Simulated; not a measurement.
# Y: how the settings move a single-point run

Aim: see which settings change the result for Y, by how much, and at what cost.

Program: an electronic-structure code. Level of theory: reference: DFT, PBE, all-electron PAW with datasets made for the crystal, scalar-relativistic. These are calculated values, not measurements.

### 1 The structure to begin with

Symmetry: P6_3/mmc, No. 194, hexagonal system. The conventional cell has a = 3.647 Å, b = 3.647 Å, c = 5.731 Å, α = 90.00°, β = 90.00°, γ = 120.00°. Y (site symmetry -6m2) is surrounded by 12 Y at 3.56 to 3.65 Å.

Structure file:

```cif
data_structure
_symmetry_space_group_name_H-M 'P6_3/mmc'
_symmetry_Int_Tables_number 194
_cell_length_a 3.6474
_cell_length_b 3.6474
_cell_length_c 5.7306
_cell_angle_alpha 90.000
_cell_angle_beta 90.000
_cell_angle_gamma 120.000
_cell_volume 66.02
loop_
_atom_site_label
_atom_site_type_symbol
_atom_site_symmetry_multiplicity
_atom_site_Wyckoff_symbol
_atom_site_fract_x
_atom_site_fract_y
_atom_site_fract_z
_atom_site_occupancy
Y1 Y 2 c 0.33333 0.66667 0.25000 1
```

### 2 Reference

File input.yaml:

```yaml
crystal:
  lattice:
    - [3.6474, 0.0, 0.0]
    - [-1.8237, 3.1587410578, 0.0]
    - [0.0, 0.0, 5.7306]
  atoms:
    - { symbol: "Y", position: [0.3333333333, 0.6666666667, 0.25], spin: 0.2 }
    - { symbol: "Y", position: [0.6666666667, 0.3333333333, 0.75], spin: 0.2 }
magnetization:
  spin_polarized: true
  initial_magnetization: 0.4
  spin_locking: { lock_magnetization: hard }
kpoints:
  mp_grid: { grid: [9, 9, 5] }
scf:
  occupations: { method: fermi_dirac, width: 0.08 }
  lower_state_search: "off"
hamiltonian:
  xc: pbe
  pseudopotentials: { kind: all_electron, datasets: crystal }
output:
  forces: true
  stress: true
  eigenvalues: false
```

On the command line:

```sh
> dft run input.yaml --threads 1 --pin off --max-ram 3072MiB --backend cpu --events-out ev --progress --plain --runs-dir out
```

### 3 Changing settings: mp_grid.grid [7, 7, 4]

input.yaml: that of step 2 with these lines changed.

```diff
@@ -13,3 +13,3 @@
 kpoints:
-  mp_grid: { grid: [9, 9, 5] }
+  mp_grid: { grid: [7, 7, 4] }
 scf:
```

What does the calculation give? Wanted: for each run, ending; energy change; pressure; abs. moment; force.

As calculated:

```csv
run,ending,energy change,pressure (GPa),abs. moment (μB),force (eV/Å),cycles,time
reference,converged,0,-0.1,0.40,0.00,10,5.5 s
"1: mp_grid.grid [7, 7, 4]",converged,-1.5 meV/atom,-0.1,0.40,0.00,10,4.2 s
```

Residual by cycle in the longest SCF loop of each run; runs are numbered as in the table. The quantity is the density residual dr2, in eV.

```csv
cycle,reference,run 1
1,0.195,0.197
2,0.123,0.124
3,0.00354,0.00359
4,0.00127,0.00129
5,2.1e-5,2.1e-5
6,3.5e-6,3.5e-6
7,5.6e-8,6.1e-8
8,7.1e-9,7.4e-9
9,9.5e-11,1.7e-10
10,2.2e-11,3.9e-11
```

Changing the k-point mesh moves the energy by -1.5 meV/atom. Sampling errors of the energy have no fixed sign.

**Sources of the measured values.**

The stable form of yttrium under ordinary conditions is the hcp α phase. Its hexagonal cell is given in a reference work as a = 3.65 Å and c = 5.73 Å [3]. A measurement on yttrium foil by EXAFS at the Y K-edge gives a first-shell Y–Y distance of 3.61 ± 0.01 Å, fitted as one shell of 12 neighbours [7]. In the hcp cell these are six neighbours at the distance a and six slightly closer ones, so the fitted distance is an average over the two sets and agrees with the cell.

The energy needed to separate the crystal into atoms comes from reference works. One gives 100.49 kcal/mol at 0 K and 100.7 kcal/mol at 298.15 K [2]; the difference of about 0.2 kcal/mol reflects the larger heat content of the gas. The formation enthalpy of the atomic gas is also given as 421.3 kJ/mol [1], which matches the room-temperature value. Cohesive energies are listed as 4.37 eV/atom at 0 K, relative to neutral ground-state atoms [5], and as 100.8 kcal/mol [6]; these are the same value in different units. A static calculation leaves out the zero-point motion of the crystal, and its cohesive energy should therefore be compared with the 0 K value raised by roughly 0.02 eV/atom.

The standard entropy at 298 K is 44.4 J/(mol K) [4]. The transition from the α phase to the bcc β phase, which takes place on heating shortly below the melting point, has a compiled enthalpy of 4.99 kJ/mol [4], also given as 5.0 kJ/mol [11].

The compiled densities are 4.47 g/cm³ [10], 4.457 g/cm³ [8] and 4.478 g/cm³ [9]. The first is the usual value and agrees with the cell above; the other two are slightly off, one low and one high.

Sources

[1] a printed reference work, on standard thermodynamic data of minerals and elements
[2] a printed reference work, on thermochemical properties of yttrium and zinc compounds
[3] a printed reference work, on periodic table of element crystal structure data
[4] a printed reference work, on thermodynamic properties of rare-earth metals
[5] a printed reference work, on covalent crystals and cohesive energies of elements
[6] a printed reference work, on crystal bonding, cohesive energies and elasticity of elements
[7] "Local Environment of Sc and Y Dopant Ions in Aluminum Nitride Thin Films" (2024, doi:10.1021/acsaelm.3c01390)
[8] a printed reference work, on nodularising agents and rare earths for cast iron
[9] a printed reference work, on physical and magnetic constants of rare-earth metals
[10] a printed reference work, on physical constants of elements and simple compounds
[11] a printed reference work, on enthalpies of polymorphic transitions in elements and compounds

Run times: of two timed runs behind this (inputs of 2 atoms), the shorter took 4.2 s of wall time and the longer 5.5 s, on one thread of Arm Neoverse V2. The hosts were shared with other jobs. The program was a development build.
